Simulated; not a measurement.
# Bands of BiSe

```
Bi Se
1.0
     0.00000    2.99500    2.99500
     2.99500    0.00000    2.99500
     2.99500    2.99500    0.00000
Bi Se
1 1
Direct
  0.00000 0.00000 0.00000
  0.50000 0.50000 0.50000
```

Atoms are numbered in the order listed.

The conventional cell has a = 5.990 Å, b = 5.990 Å, c = 5.990 Å, α = 90.00°, β = 90.00°, γ = 90.00°. Around Bi (atom 1) lie 6 Se at 3.00 Å. Se (atom 2) has 6 Bi at 3.00 Å as nearest neighbours.

The cell comes from COD entry 9008603, which wasn't checked; take it as a given geometry.

Method: DFT, PBE, all-electron LAPW, Dirac equation with spin-orbit coupling.

Sampling and basis: a Γ-centred 7×7×7 k mesh, Fermi–Dirac smearing of 0.02 eV, basis error target 1 meV/atom, no spin polarisation.

Points in fractions of the reciprocal vectors of this cell: Γ (0, 0, 0), X (0.5, 0, 0.5), U (0.625, 0.25, 0.625), K (0.375, 0.375, 0.75), L (0.5, 0.5, 0.5), W (0.5, 0.25, 0.75). The path joins them by straight lines in the order Γ–X–U–K–Γ–L–W–X; legs that retrace an earlier one aren't tabulated. Energies are in eV from the Fermi level.

**Question.** List the levels at Γ between -8 and 6 eV.

**Answer.** -3.66 (×2), -2.76 (×4), 1.24 (×2), 3.75 (×4), 5.41 (×4), 5.54 (×2).

**Question.** List the levels at W between -8 and 6 eV.

**Answer.** -5.93 (×2), -5.53 (×2), -1.90 (×2), -0.13 (×2), 3.83 (×2), 4.10 (×2).

**Question.** List the levels at U between -8 and 6 eV.

**Answer.** -6.12 (×2), -4.26 (×2), -3.67 (×2), 1.57 (×2), 2.80 (×2), 4.34 (×2), 4.78 (×2).

**Question.** What is the band gap?

**Answer.** none: bands cross the Fermi level, a metal.

Run time: the run behind this (2 atoms in its input) took 83 s (wall time) on one thread (processor not recorded). The program was a development build.
